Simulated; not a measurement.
## CuO under changes of volume

One of the cells (11.053 Å³/atom); the others are scaled copies at fixed shape and fractional positions:

```xyz
4
Lattice="1.9910 -2.1536 0.0000 1.9910 2.1536 0.0000 0.0000 0.0000 5.1559" Properties=species:S:1:pos:R:3 pbc="T T T"
Cu    0.9955   -1.0768    0.0000
Cu    0.9955    1.0768    2.5780
O     1.9910    0.0000    1.2890
O     1.9910    0.0000    3.8669
```

Measurements of this composition are mostly on another form, of space group No. 15.

```yaml
Program: an electronic-structure code
Functional: PBE
Potentials_or_basis: NC
Cutoff: "1252 eV (not typed: the program's choice for these potentials)"
k_mesh: 9 × 9 × 5
Occupations: fermi-dirac, width 0.05 eV
Spin: no spin polarisation
```

```tsv
volume (Å³/atom)	energy over the lowest point (meV/atom)	pressure (GPa)
10.390	28.04	12.8
10.611	13.39	8.6
10.832	?	?
11.053	0.00	1.4
11.274	0.15	-1.6
11.496	4.21	-4.2
11.717	11.76	-6.6
```

Q: What does the run at 10.832 Å³/atom give?

A: Energy over the lowest point 4.24 meV/atom; pressure 4.8 GPa.

Worked out: A Birch-Murnaghan fit of order 3 (a polynomial in V^(-2/3)) to the other rows has its minimum at 11.16 Å³/atom with B0 = V·E''(V) = 152 GPa and B' = 4.8 at fixed shape and positions, which overstates the stiffness. It gives 4.24 meV/atom at 10.832 Å³/atom, against the run's 4.24, and -dE/dV = 4.8 GPa, against 4.8.

Energies are extrapolated to zero smearing.

Caveats: the run has no spin polarisation.

Time and hardware: 7 timed runs behind this (PBE single point; inputs of 4 atoms) took 9.4 to 14 s of wall time each (median 9.7 s), on 2 threads of Arm Neoverse V1. Launch command: `dft run input.yaml --threads 2 --pin off --max-ram 5632MiB --backend cpu --events-out ev --progress --plain --runs-dir out`. The hosts were shared, so the times are rough. The program was a development build.
